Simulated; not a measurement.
BiClO:

```
CELL_PARAMETERS angstrom
3.88551 0.00000 0.00000
0.00000 3.88551 0.00000
0.00000 0.00000 7.34890
ATOMIC_POSITIONS crystal
Bi 0.00000 0.50000 0.67096
Bi 0.50000 0.00000 0.32904
Cl 0.50000 0.00000 0.85280
Cl 0.00000 0.50000 0.14720
O 0.50000 0.50000 0.50000
O 0.00000 0.00000 0.50000
```

* Program: an electronic-structure code
* Task: relaxation of cell and atoms
* Functional: PBEsol
* Dispersion: D4
* Potentials or basis: built-in PAW
* Cutoff: 420 eV (not typed: the program's choice for these potentials)
* k mesh: 7 × 7 × 4
* Occupations: fermi-dirac, width 0.05 eV
* Spin: no spin polarisation

At the start: volume 18.49 Å³/atom.

Q: Where does the relaxation end?

A: It ends after 8 steps and the volume is 17.92 Å³/atom (-3.1 %); space group P4/nmm (No. 129, to 0.05 Å).

The path:
```csv
step,energy change (eV),largest force (eV/Å),volume (Å³)
1,0.0000,0.0919,110.95
2,-0.0129,0.2254,106.75
3,-0.0223,0.0694,108.04
4,-0.0233,0.0134,108.02
5,-0.0244,0.0083,107.62
6,-0.0197,0.0081,107.62
7,-0.0200,0.0030,107.51
8,-0.0197,0.0030,107.51
```

Final structure:
```
Bi Cl O
1.0
     3.86739    0.00000    0.00000
     0.00000    3.86739    0.00000
     0.00000    0.00000    7.18833
Bi Cl O
2 2 2
Direct
  0.00000 0.50000 0.67524
  0.50000 0.00000 0.32476
  0.50000 0.00000 0.85593
  0.00000 0.50000 0.14407
  0.50000 0.50000 0.50000
  0.00000 0.00000 0.50000
```

The cell as given is a measured one (18.49 Å³/atom); PBEsol+D4 puts the equilibrium volume -3.1 % from it, thermal expansion not counted.

Caveat: the plane-wave basis is chosen anew once the cell has moved, so the energies of steps on either side of that aren't comparable; the PAW data sets come from PBE, with cores solved anew for the run's functional, which leaves a small shift of forces and pressure.

The PBEsol+D4 cell relaxation behind this (6 atoms in its input) took 31 s (wall time) on 2 threads of Arm Neoverse V1, with a peak memory of 0.44 GiB. Launch command: `dft run input.yaml --threads 2 --pin off --max-ram 5632MiB --backend cpu --events-out ev --progress --plain --runs-dir out`. The host was shared with other jobs. The program was a development build.
